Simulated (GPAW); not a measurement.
Crystal: TiZn3.

```xyz
4
Lattice="3.8808 0.0000 0.0000 0.0000 3.8808 0.0000 0.0000 0.0000 3.8808" Properties=species:S:1:pos:R:3 pbc="T T T"
Zn    1.9404    0.0000    1.9404
Zn    1.9404    1.9404    0.0000
Zn    0.0000    1.9404    1.9404
Ti    0.0000    0.0000    0.0000
```

The cell comes from a database or a generator and needn't be the stable form of this composition.

Base run:

```yaml
Program: GPAW 26.7.0
Functional: PBE
Potentials_or_basis: GPAW PAW data sets (gpaw-data 1.2.1)
Cutoff: 600 eV
Basis: pw
k_mesh: 5 × 5 × 5
Occupations: fermi-dirac, width 0.05 eV
Spin: no spin polarisation
Hubbard_terms: Ti d U = 8 eV
```

Its results: band gap on the k mesh none (metal or under the smearing width); pressure 6.2 GPa.

Question: After a change of settings the same cell gave: band gap on the k mesh none (metal or under the smearing width); pressure 4.1 GPa. Which change was it?
A. hubbard terms from Ti d U = 8 eV to Ti d U = 3 eV
B. hubbard terms from Ti d U = 8 eV to none
C. hubbard terms from Ti d U = 8 eV to Ti d U = 6 eV

Answer: A.

Caveats: U without spin polarisation on a metal has little footing; the U is typed as a test and isn't derived for this compound.

Wall-clock times with 4 atoms in the input: PBE single point, 24 s; PBE+U single point (6 runs), 24 to 27 s each. They ran on one thread of Arm Neoverse V1. This isn't a like-for-like benchmark. The hosts were shared with other jobs.
